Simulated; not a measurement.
## Structures of TaRu: which is lowest?

Plane-wave DFT with scalar-relativistic PAW potentials, cutoff 420 eV, Γ-centred meshes chosen by cell and gap, Gaussian smearing with energies taken to zero width. Every cell was relaxed (cell and atoms) in a run of its own, within the symmetry of its start. Functional: PBEsol.

Relaxed structures (starts from databases or built by putting these elements on another compound's sites):
A. P4/mmm, 2 atoms in the computed cell, a = 3.023 Å, c = 3.387 Å; sites (symmetry × multiplicity) Ta 4/mmm × 1, Ru 4/mmm × 1; start: database
B. Pm-3m, 2 atoms in the computed cell, a = 3.140 Å; sites (symmetry × multiplicity) Ta m-3m × 1, Ru m-3m × 1; start: database

**Question.** Rank them by energy. Could pressure change the order?

**Answer.**
```tsv
structure	group	E − E(lowest) (meV/atom)	V (Å³/atom)	gap on mesh (eV)
A	P4/mmm	0.0	15.48	0.00
B	Pm-3m	38	15.48	0.00
```

A is lowest, 38 meV/atom under B. The two lowest differ in volume by under 3 %, too little for a first-order estimate of what pressure does to that pair (other pairs aren't weighed here); with rigid cells even 3 % in favour of the higher one would need about 13 GPa. Other structures may lie lower than all of these, and vibrations aren't counted.

Spin-orbit coupling is left out, which matters for the bands of heavy elements.

Of two timed runs behind this (PBEsol cell relaxation; inputs of 2 atoms), the shorter took 7.7 s of wall time and the longer 78 s, on one thread of Arm Neoverse N1 or Intel Xeon 6975P-C (Granite Rapids). Launch command of the longer: `dft run input.yaml --threads 1 --pin off --max-ram 1331MiB --backend cpu --events-out ev --progress --plain --runs-dir out`. The hosts were shared, so the times are rough. The program was a development build.
